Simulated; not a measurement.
MgSe:

```
CELL_PARAMETERS angstrom
0.00000 2.96893 2.96893
2.96893 0.00000 2.96893
2.96893 2.96893 0.00000
ATOMIC_POSITIONS crystal
Se 0.75000 0.75000 0.75000
Mg 0.00000 0.00000 0.00000
```

The cell comes from a database or a generator and needn't be the stable form of this composition.

| Property | Result |
| --- | --- |
| Program | unnamed code |
| Task | single point |
| Functional | PBE |
| Potentials or basis | built-in PAW |
| Cutoff | 420 eV (not typed: the program's choice for these potentials) |
| k mesh | 8 × 8 × 8 |
| Occupations | fermi-dirac, width 0.05 eV |
| Spin | no spin polarisation |

On this cell: pressure 1.4 GPa; largest force zero by symmetry; band gap on the k mesh 2.67 eV, direct.

The same run follows on a disturbed copy (atoms moved at random, drawn with an rms of 0.05 Å):

```
Se Mg
1.0
     0.00000    2.96893    2.96893
     2.96893    0.00000    2.96893
     2.96893    2.96893    0.00000
Se Mg
1 1
Direct
  0.74436 0.75134 0.75082
  0.99579 0.00543 0.00750
```

Q: What changes?

A: The energy moves by +2.3 meV/atom; pressure 1.4 GPa; largest force 0.206 eV/Å; band gap on the k mesh 2.60 eV, direct.

Forces in eV/Å, atoms in the order of the input:
```
Se   0.156  0.114  0.071
Mg  -0.156 -0.114 -0.071
```

Stress tensor (GPa, compression positive):
```
 1.40 -0.26 -0.42
-0.26  1.41 -0.57
-0.42 -0.57  1.42
```

Of two timed runs behind this (PBE single point; inputs of 2 atoms), the shorter needed 1 s of wall time and the longer 7.2 s, on 2 threads of Arm Neoverse V2. Launch command: `dft run input.yaml --threads 2 --pin off --max-ram 5120MiB --backend cpu --events-out ev --progress --plain --runs-dir out`. The hosts were shared, so the times are rough. The program was a development build.
